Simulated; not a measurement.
Independent-particle absorption of SrC₂ (C2/c, a = 7.042 Å, b = 4.451 Å, c = 7.719 Å, α = 90.00°, β = 107.22°, γ = 90.00°), no local fields or excitons, 0.1 eV broadening. Theory: DFT r2SCAN, scalar-relativistic, plane waves, PAW.

Plane waves to 500 eV, a k mesh through Γ of 6×6×4 on the computed 6-atom cell and Gaussian smearing (0.02 eV); no spin polarisation. The spectrum is summed on a 9×9×6 mesh.

```
Sr C
1.0
     3.52107   -2.22558   -0.00282
     3.52107    2.22558   -0.00282
    -2.27951    0.00000    7.37462
Sr C
2 4
Direct
  0.82054 0.17946 0.25000
  0.17946 0.82054 0.75000
  0.13253 0.42431 0.05620
  0.57569 0.86747 0.44380
  0.86747 0.57569 0.94380
  0.42431 0.13253 0.55620
```

```csv
photon energy (eV),"ε2,zz"
0.0,0.00
0.4,0.00
0.8,0.00
1.2,0.00
1.6,0.00
2.0,0.00
2.4,0.00
2.8,0.00
3.2,0.09
3.6,0.54
4.0,1.39
4.4,1.89
4.8,2.81
5.2,3.52
5.6,2.88
6.0,3.33
6.4,3.44
6.8,3.54
7.2,4.09
7.6,4.75
8.0,3.75
8.4,3.70
8.8,4.06
9.2,4.05
9.6,3.76
10.0,3.21
10.4,3.01
10.8,2.73
11.2,1.99
11.6,1.57
12.0,1.50
12.4,1.16
12.8,0.74
13.2,0.80
13.6,0.74
14.0,0.87
```

The strongest peak lies near 7.6 eV. ε∞ (xx, yy, zz) = 3.4, 4.0, 3.8.

Cost: 1 run of about 8.2 core-minutes, on Arm Neoverse V1 (shared hosts).